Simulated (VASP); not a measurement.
# CuNi (R-3m) in VASP: further runs

The runs below take CuNi through single point, with PBEsol, RPBE.

Everything below comes from runs of VASP 6.6.1. Logs are shortened: lines on timing, memory, paths and dates and some standing lists are left out, and cuts for length are marked.

## 1. The crystal as given

The structure is trigonal, space group R-3m (No. 166). Conventional cell: a = 2.478 Å, b = 2.478 Å, c = 12.215 Å, α = 90.00°, β = 90.00°, γ = 120.00°. Cu (site symmetry -3m) has 6 Cu at 2.48 Å and 6 Ni at 2.49 Å as nearest neighbours. Around Ni (site symmetry -3m) lie 6 Ni at 2.48 Å and 6 Cu at 2.49 Å.

The cell comes from a database or a generator and needn't be the stable form of this composition.

## 2. Single point, PBEsol, collinear spin, ferromagnetic start

The input, INCAR:

```
SYSTEM = CuNi
PREC = Accurate
ENCUT = 550
EDIFF = 1E-6
ISMEAR = 0
SIGMA = 0.05
LREAL = .False.
LASPH = .True.
NELM = 100
ALGO = Normal
ISIF = 2
LWAVE = .False.
LCHARG = .False.
ISPIN = 2
MAGMOM = 0.6 1
LORBIT = 11
LMAXMIX = 4
GGA = PS
NBANDS = 22
```

The input, KPOINTS:

```
regular mesh
0
Gamma
  12 12 12
  0 0 0
```

The input, POSCAR:

```
CuNi
1.0
    1.2389857026      0.7153287289      4.0715166638
   -1.2389857026      0.7153287289      4.0715166638
    0.0000000000     -1.4306574578      4.0715166638
Cu Ni
1 1
Cartesian
    0.0000000000      0.0000000000      0.0000000000
    0.0000000000      0.0000000000      6.1072749957
```

Potentials or basis: VASP PAW PBE potentials, release 64 (Cu_GW, Ni_GW).

Run with:

```bash
cat potpaw_PBE.64/Cu_GW/POTCAR potpaw_PBE.64/Ni_GW/POTCAR > POTCAR
mpirun -np 1 vasp_std > vasp.out
```

OUTCAR:

```text
SYSTEM = CuNi
   PREC = Accurate
   ENCUT = 550
   EDIFF = 1E-6
   ISMEAR = 0
   LREAL = .False.
   LASPH = .True.
   NELM = 100
   ISIF = 2
   ISPIN = 2
   LORBIT = 11
   GGA = PS

 ion  position               nearest neighbor table
   1  0.000  0.000  0.000-   2 2.49   2 2.49   2 2.49   2 2.49   2 2.49   2 2.49
   2  0.500  0.500  0.500-   1 2.49   1 2.49   1 2.49   1 2.49   1 2.49   1 2.49

  LATTYP: Found a trigonal (rhomboedric) cell.
 ALAT       =     4.3155565928
 COS(alpha) =     0.8351499994

  Lattice vectors:

 A1 = (   1.2389857026,   0.7153287289,   4.0715166638)
 A2 = (  -1.2389857026,   0.7153287289,   4.0715166638)
 A3 = (   0.0000000000,  -1.4306574578,   4.0715166638)

Analysis of symmetry for initial positions (statically):
=====================================================================
 Subroutine PRICEL returns:
 Original cell was already a primitive cell.

 Routine SETGRP: Setting up the symmetry group for a
 trigonal (rhombohedral) supercell.

 Subroutine GETGRP returns: Found 12 space group operations
 (whereof 12 operations were pure point group operations)
 out of a pool of 12 trial point group operations.

The static configuration has the point symmetry D_3d.

Analysis of symmetry for dynamics (positions and initial velocities):
=====================================================================
 Subroutine PRICEL returns:
 Original cell was already a primitive cell.

 Routine SETGRP: Setting up the symmetry group for a
 trigonal (rhombohedral) supercell.

 Subroutine GETGRP returns: Found 12 space group operations
 (whereof 12 operations were pure point group operations)
 out of a pool of 12 trial point group operations.

The dynamic configuration has the point symmetry D_3d.

Analysis of structural, dynamic, and magnetic symmetry:
=====================================================================
 Subroutine PRICEL returns:
 Original cell was already a primitive cell.

 Routine SETGRP: Setting up the symmetry group for a
 trigonal (rhombohedral) supercell.

 Subroutine GETGRP returns: Found 12 space group operations
 (whereof 12 operations were pure point group operations)
 out of a pool of 12 trial point group operations.

The overall configuration has the point symmetry D_3d.

[... 112 lines left out ...]
   EFERMI =   0.00;   METHOD = LEGACY
   ISMEAR =     0;   SIGMA  =   0.05  broadening in eV -4-tet -1-fermi 0-gaus
   EFERMI_NEDOS =   21; number of points for ismear=-14 and -15
   IALGO  =     38    algorithm
   IMIX   =      4    mixing-type and parameters
     AMIX     =   0.40;   BMIX     =  1.00
     AMIX_MAG =   1.60;   BMIX_MAG =  1.00
  volume/ion in A,a.u.               =      10.83        73.05
  Fermi-wavevector in a.u.,A,eV,Ry     =   1.620521  3.062342 35.730121  2.626090
  Thomas-Fermi vector in A             =   2.714447
   LORBIT       =     11    0 simple, 1 ext, 2 COOP (PROOUT), +10 PAW based schemes
   GGA     = PS    functional components
   LHFCALC =     F    Hartree Fock is set to
   AEXX    =    0.0000 exact exchange contribution
   IVDW    =     0    specifies the selected vdW correction
   LEPSILON=     F    determine dielectric tensor
   LRPA    =     F    only Hartree local field effects (RPA)
 spin polarized calculation
 Gauss-broadening in eV      SIGMA  =   0.05
  energy-cutoff  :      550.00
  volume of cell :       21.65
 maximum number of plane-waves:       663
 NGX is ok and might be reduce to    36
   NGX = 17   NGY = 17   NGZ = 17

 number of electron      21.0000000 magnetization       0.0007303

 Free energy of the ion-electron system (eV)
  ---------------------------------------------------
  ext. energy  EPLUGINS =         0.00000000
  ---------------------------------------------------
  free energy    TOTEN  =       -10.48790362 eV

  energy without entropy =      -10.48608189  energy(sigma->0) =      -10.48699276

 E-fermi :   5.0425     XC(G=0): -13.6571

 val. band max:        5.0116613761   @ k =   0.4167   0.3333   0.2500
 cond. band min:       5.0447080198   @ k =   0.5000   0.3333   0.3333
 fundamental gap:      0.0330466437
 Fermi energy:         5.0425497243

 spin component 1

 k-point     1 :       0.0000    0.0000    0.0000
  band No.  band energies     occupation
      1      -4.3698      1.00000
      2       0.0887      1.00000
      3       2.1249      1.00000
      4       2.1249      1.00000
      5       2.7066      1.00000
      6       2.7066      1.00000
[... 589 lines left out ...]
     21      34.2900      0.00000
     22      34.6268      0.00000

 [... further k-points ...]

 spin component 2

 k-point     1 :       0.0000    0.0000    0.0000
  band No.  band energies     occupation
      1      -4.3699      1.00000
      2       0.0887      1.00000
      3       2.1249      1.00000
      4       2.1249      1.00000
      5       2.7069      1.00000
      6       2.7069      1.00000
[... 589 lines left out ...]
     21      34.2899      0.00000
     22      34.6268      0.00000

 [... further k-points ...]
[... 5 lines left out ...]
  --------------------------------------------------------------------------------------
  -------------------------------------------------------------------------------------
  Total       -0.3970998     -0.3970998     -0.3015494      0.0000000     -0.0000000      0.0000000
  in kB      -29.3853502    -29.3853502    -22.3146292      0.0000000     -0.0000000      0.0000000
  external PRESSURE =     -27.0284432 kB  Pullay stress =       0.0000000 kB

 VOLUME and BASIS-vectors are now :
 -----------------------------------------------------------------------------
  energy-cutoff  :      550.00
  volume of cell :       21.65
      direct lattice vectors                 reciprocal lattice vectors
     1.238985703  0.715328729  4.071516664     0.403555908  0.232993112  0.081869574
    -1.238985703  0.715328729  4.071516664    -0.403555908  0.232993112  0.081869574
     0.000000000 -1.430657458  4.071516664     0.000000000 -0.465986224  0.081869574

 POSITION                                       TOTAL-FORCE (eV/Angst)
 -----------------------------------------------------------------------------------
      0.00000      0.00000      0.00000         0.000000     -0.000000      0.000000
      0.00000      0.00000      6.10727         0.000000      0.000000      0.000000
 -----------------------------------------------------------------------------------
    total drift:                                0.000000     -0.000000      0.000000

  FREE ENERGIE OF THE ION-ELECTRON SYSTEM (eV)
  ---------------------------------------------------
  free  energy   TOTEN  =       -10.4879036243 eV

  energy  without entropy=      -10.4860818900  energy(sigma->0) =      -10.48699276

 total charge

# of ion       s       p       d       f       tot
--------------------------------------------------
    1        0.469   0.449   9.079   0.010  10.007
    2        0.486   0.478   8.290   0.012   9.267
--------------------------------------------------
tot          0.956   0.927  17.369   0.022  19.274

 magnetization (x)

# of ion       s       p       d       f       tot
--------------------------------------------------
    1       -0.000  -0.000  -0.000  -0.000  -0.000
    2       -0.000  -0.000   0.001  -0.000   0.001
--------------------------------------------------
tot         -0.000  -0.000   0.001  -0.000   0.001
```

stdout:

```text
POSCAR found type information on POSCAR CuNi
 POSCAR found :  2 types and       2 ions
 scaLAPACK will be used
 -----------------------------------------------------------------------------
|                                                                             |
|                                                                             |
|     You enforced a specific xc type in the INCAR file but a different       |
|     I HOPE YOU KNOW WHAT YOU ARE DOING!                                     |
|                                                                             |
 -----------------------------------------------------------------------------

 LDA part: xc-table for (Slater+PW92), standard interpolation
 POSCAR, INCAR and KPOINTS ok, starting setup
 FFT: planning ... GRIDC
 FFT: planning ... GRID_SOFT
 FFT: planning ... GRID
 WAVECAR not read
 entering main loop
```

Run time: 5.9 min. Hardware: 1 thread of Intel Xeon Platinum 8488C (Sapphire Rapids), shared host; peak memory 0.38 GiB.

What came out:

```yaml
Free_energy: -10.4879 eV
Pressure: -2.7 GPa
Band_gap_on_the_k_mesh: none (metal or under the smearing width)
Net_moment: 0.00 μB per cell
Valence_electrons_inside_the_program's_atomic_spheres: Cu 10.01; Ni 9.27
```

Stress tensor (GPa, compression positive):
```
-2.94  0.00  0.00
 0.00 -2.94  0.00
 0.00  0.00 -2.23
```

Caveat: the PAW data sets were made with another functional, which shifts forces and pressure a little.

## 3. Single point, PBEsol, collinear spin, ferromagnetic start

The input, run.py:

```python
from ase.calculators.vasp import Vasp
from ase.dft.bandgap import bandgap
from ase.io import read

atoms = read('CuNi.cif', primitive_cell=True, subtrans_included=False)
atoms.set_initial_magnetic_moments([1.0, 0.6])
calc = Vasp(
    directory='calc',
    xc='pbesol',
    pp='PBE',
    setups={'base': 'minimal', 'Ni': '_GW', 'Cu': '_GW'},
    prec='Accurate',
    encut=550,
    ediff=1e-07,
    ismear=0,
    sigma=0.05,
    lreal=False,
    lasph=True,
    nelm=150,
    algo='Normal',
    isif=2,
    lwave=False,
    lcharg=True,
    ispin=2,
    lorbit=11,
    lmaxmix=4,
    lelf=True,
    lvhar=True,
    kpts=[12, 12, 12],
    gamma=True,
    nbands=22,
)
atoms.calc = calc

print('energy (eV):', atoms.get_potential_energy())
print('free energy (eV):', atoms.get_potential_energy(force_consistent=True))
print('forces (eV/A):')
print(atoms.get_forces())
print('stress (eV/A^3, Voigt):', atoms.get_stress())
print('Fermi level (eV):', calc.get_fermi_level())
print('moment (muB):', atoms.get_magnetic_moment())
print('site moments (muB):', atoms.get_magnetic_moments())
gap, top, bottom = bandgap(calc)
print('band gap (eV):', gap, 'from (spin, k, band)', top, 'to', bottom)
```

The input, CuNi.cif:

```cif
data_CuNi
_cell_length_a 2.47797141
_cell_length_b 2.47797141
_cell_length_c 12.21454999
_cell_angle_alpha 90.00000000
_cell_angle_beta 90.00000000
_cell_angle_gamma 120.00000000
_space_group_name_H-M_alt 'R-3m'
_space_group_name_Hall '-R 3 2"'
_space_group_IT_number 166
loop_
_space_group_symop_operation_xyz
'x,y,z'
'-x,-y,-z'
'-y,x-y,z'
'y,-x+y,-z'
'-x+y,-x,z'
'x-y,x,-z'
'y,x,-z'
'-y,-x,z'
'x-y,-y,-z'
'-x+y,y,z'
'-x,-x+y,-z'
'x,x-y,z'
'x+2/3,y+1/3,z+1/3'
'-x+2/3,-y+1/3,-z+1/3'
'-y+2/3,x-y+1/3,z+1/3'
'y+2/3,-x+y+1/3,-z+1/3'
'-x+y+2/3,-x+1/3,z+1/3'
'x-y+2/3,x+1/3,-z+1/3'
'y+2/3,x+1/3,-z+1/3'
'-y+2/3,-x+1/3,z+1/3'
'x-y+2/3,-y+1/3,-z+1/3'
'-x+y+2/3,y+1/3,z+1/3'
'-x+2/3,-x+y+1/3,-z+1/3'
'x+2/3,x-y+1/3,z+1/3'
'x+1/3,y+2/3,z+2/3'
'-x+1/3,-y+2/3,-z+2/3'
'-y+1/3,x-y+2/3,z+2/3'
'y+1/3,-x+y+2/3,-z+2/3'
'-x+y+1/3,-x+2/3,z+2/3'
'x-y+1/3,x+2/3,-z+2/3'
'y+1/3,x+2/3,-z+2/3'
'-y+1/3,-x+2/3,z+2/3'
'x-y+1/3,-y+2/3,-z+2/3'
'-x+y+1/3,y+2/3,z+2/3'
'-x+1/3,-x+y+2/3,-z+2/3'
'x+1/3,x-y+2/3,z+2/3'
loop_
_atom_site_label
_atom_site_type_symbol
_atom_site_symmetry_multiplicity
_atom_site_Wyckoff_symbol
_atom_site_fract_x
_atom_site_fract_y
_atom_site_fract_z
_atom_site_occupancy
Cu1 Cu 3 a 0.0000000000 0.0000000000 0.0000000000 1
Ni1 Ni 3 b 0.3333333333 0.6666666667 0.1666666667 1
```

Potentials or basis: VASP PAW PBE potentials, release 64 (Ni_GW, Cu_GW).

Run with:

```bash
python run.py
```

The program printed:

```text
energy (eV): -10.48699248
free energy (eV): -10.48790346
forces (eV/A):
[[ 0.  0. -0.]
 [-0. -0.  0.]]
stress (eV/A^3, Voigt): [ 0.01848725  0.01848725  0.01407213  0.          0.         -0.        ]
Fermi level (eV): 5.04258037
moment (muB): -0.0004357
site moments (muB): [-0.  0.]
band gap (eV): 0.0 from (spin, k, band) (None, None, None) to (None, None, None)
```

OUTCAR:

```text
ENCUT = 550.000000
   EDIFF = 1.00e-07
   GGA = PS
   PREC = Accurate
   ISIF = 2
   ISMEAR = 0
   ISPIN = 2
[... 1458 lines left out ...]
 total charge

# of ion       s       p       d       f       tot
--------------------------------------------------
    1        0.486   0.478   8.290   0.012   9.267
    2        0.469   0.449   9.079   0.010  10.007
--------------------------------------------------
tot          0.956   0.927  17.369   0.022  19.274

 magnetization (x)

# of ion       s       p       d       f       tot
--------------------------------------------------
    1        0.000   0.000  -0.000  -0.000  -0.000
    2        0.000   0.000  -0.000   0.000   0.000
--------------------------------------------------
tot          0.000   0.000  -0.000   0.000  -0.000
```

INCAR:

```text
ENCUT = 550.000000
SIGMA = 0.050000
EDIFF = 1.00e-07
ALGO = Normal
GGA = PS
PREC = Accurate
ISIF = 2
ISMEAR = 0
ISPIN = 2
LMAXMIX = 4
LORBIT = 11
NBANDS = 22
NELM = 150
LASPH = .TRUE.
LCHARG = .TRUE.
LELF = .TRUE.
LVHAR = .TRUE.
LWAVE = .FALSE.
LREAL = .FALSE.
MAGMOM = 1*1.0000 1*0.6000
```

Run time: 7.3 min. Hardware: 1 thread of Intel Xeon Platinum 8488C (Sapphire Rapids), shared host; peak memory 0.39 GiB.

What came out:

```yaml
Free_energy: -10.4879 eV
Pressure: -2.7 GPa
Band_gap_on_the_k_mesh: none (metal or under the smearing width)
Net_moment: 0.00 μB per cell
Valence_electrons_inside_the_program's_atomic_spheres: Ni 9.27; Cu 10.01
```

Levels at points of the mesh, in eV from the Fermi level:
Spin up:
| k point | band 7 | band 8 | band 9 | band 10 | band 11 | band 12 | band 13 | band 14 | band 15 | band 16 |
| --- | --- | --- | --- | --- | --- | --- | --- | --- | --- | --- |
| (0.00, 0.00, 0.00) | -2.33 | -1.33 | -1.33 | -0.69 | -0.26 | -0.26 | 5.25 | 22.19 | 23.63 | 24.23 |
| (0.50, 0.00, 0.00) | -1.90 | -1.34 | -0.88 | 0.08 | 1.66 | 2.34 | 7.81 | 8.34 | 13.89 | 14.34 |
| (0.50, 0.50, 0.00) | -0.85 | -0.64 | -0.34 | -0.14 | 0.09 | 2.10 | 5.32 | 8.83 | 14.33 | 14.51 |
| (0.50, 0.50, 0.50) | -1.95 | -1.95 | -1.66 | -1.66 | -0.49 | -0.49 | 13.72 | 14.05 | 23.68 | 23.83 |
Spin down:
```
           k point  band 8  band 9  band 10  band 11  band 12  band 13  band 14  band 15
(0.00, 0.00, 0.00)   -1.33   -1.33    -0.69    -0.26    -0.26     5.25    22.19    23.63
(0.50, 0.00, 0.00)   -1.34   -0.88     0.08     1.66     2.34     7.81     8.34    13.89
(0.50, 0.50, 0.00)   -0.64   -0.34    -0.14     0.09     2.10     5.32     8.83    14.33
(0.50, 0.50, 0.50)   -1.95   -1.66    -1.66    -0.50    -0.50    13.72    14.05    23.68
```

Caveat: the PAW data sets were made with another functional, which shifts forces and pressure a little.

## 4. Single point, RPBE, collinear spin, ferromagnetic start

The input, INCAR:

```
PREC = Accurate ; ENCUT = 520
EDIFF = 1E-6 ; ISMEAR = 0
SIGMA = 0.1 ; LREAL = False
LASPH = True ; NELM = 150
ALGO = Normal ; ISIF = 2
LWAVE = False ; LCHARG = False
ISPIN = 2 ; MAGMOM = 0.6 1
LORBIT = 11 ; LMAXMIX = 4
GGA = RP ; NBANDS = 22
```

The input, KPOINTS:

```
regular mesh
0
Gamma
  12 12 12
```

The input, POSCAR:

```
CuNi
4.3156
    0.287094657197      0.165754177611      0.943441621976
   -0.287094657197      0.165754177611      0.943441621976
    0.000000000000     -0.331508355223      0.943441621976
Cu Ni
1 1
Direct
    0.0000000000      0.0000000000      0.0000000000
    0.5000000000      0.5000000000      0.5000000000
```

Potentials or basis: VASP PAW PBE potentials, release 64 (Cu, Ni).

Run with:

```bash
cat potpaw_PBE.64/Cu/POTCAR potpaw_PBE.64/Ni/POTCAR > POTCAR
mpirun -np 1 vasp_std > vasp.out
```

Wall time 4.8 min (1 thread of Intel Xeon Platinum 8488C (Sapphire Rapids), shared host); peak memory 0.31 GiB.

The run converged. Its results:

```
Free energy                                           : -8.1064 eV
Pressure                                              : 14.4 GPa
Band gap on the k mesh                                : none (metal or under the smearing width)
Net moment                                            : 0.00 μB per cell
Valence electrons inside the program's atomic spheres : Cu 10.09; Ni 9.34
```

Stress tensor (GPa, compression positive):
```
14.16  0.00  0.00
 0.00 14.16  0.00
 0.00  0.00 14.79
```

Levels at points of the mesh, in eV from the Fermi level:
Spin up:
| k point | band 9 | band 10 | band 11 | band 12 | band 13 | band 14 |
| --- | --- | --- | --- | --- | --- | --- |
| (0.00, 0.00, 0.00) | -1.33 | -0.62 | -0.27 | -0.27 | 5.31 | 22.21 |
| (0.50, 0.00, 0.00) | -0.88 | 0.08 | 1.69 | 2.37 | 7.88 | 8.43 |
| (0.50, 0.50, 0.00) | -0.36 | -0.14 | 0.09 | 2.19 | 5.38 | 8.88 |
| (0.50, 0.50, 0.50) | -1.64 | -1.64 | -0.50 | -0.50 | 13.80 | 14.15 |
Spin down:
```csv
k point,band 7,band 8,band 9,band 10,band 11,band 12,band 13,band 14,band 15,band 16
"(0.00, 0.00, 0.00)",-2.31,-1.33,-1.33,-0.62,-0.27,-0.27,5.31,22.21,23.66,24.51
"(0.50, 0.00, 0.00)",-1.87,-1.37,-0.88,0.08,1.69,2.37,7.88,8.43,13.98,14.43
"(0.50, 0.50, 0.00)",-0.87,-0.58,-0.36,-0.14,0.09,2.19,5.38,8.88,14.49,14.67
"(0.50, 0.50, 0.50)",-1.97,-1.97,-1.64,-1.64,-0.50,-0.50,13.80,14.15,23.78,23.78
```

Caveat: the PAW data sets were made with another functional, which shifts forces and pressure a little.

## 5. The runs side by side

```tsv
level	potentials or basis	cutoff (eV)	smearing	gap on the mesh (eV)	pressure (GPa)	moment (μB)
PBEsol	VASP PAW PBE potentials, release 64 (Cu_GW, Ni_GW)	550	gaussian 0.05 eV	none	-2.7	0.00
PBEsol	VASP PAW PBE potentials, release 64 (Ni_GW, Cu_GW)	550	gaussian 0.05 eV	none	-2.7	0.00
RPBE	VASP PAW PBE potentials, release 64 (Cu, Ni)	520	gaussian 0.1 eV	none	14.4	0.00
```

Alike in all rows: task single point; spin collinear, ferromagnetic start; cell as given; k mesh 12 × 12 × 12.

Caveats: the PAW data sets were made with another functional, which shifts forces and pressure a little.

Absolute energies hang on the potentials; compare differences alone.
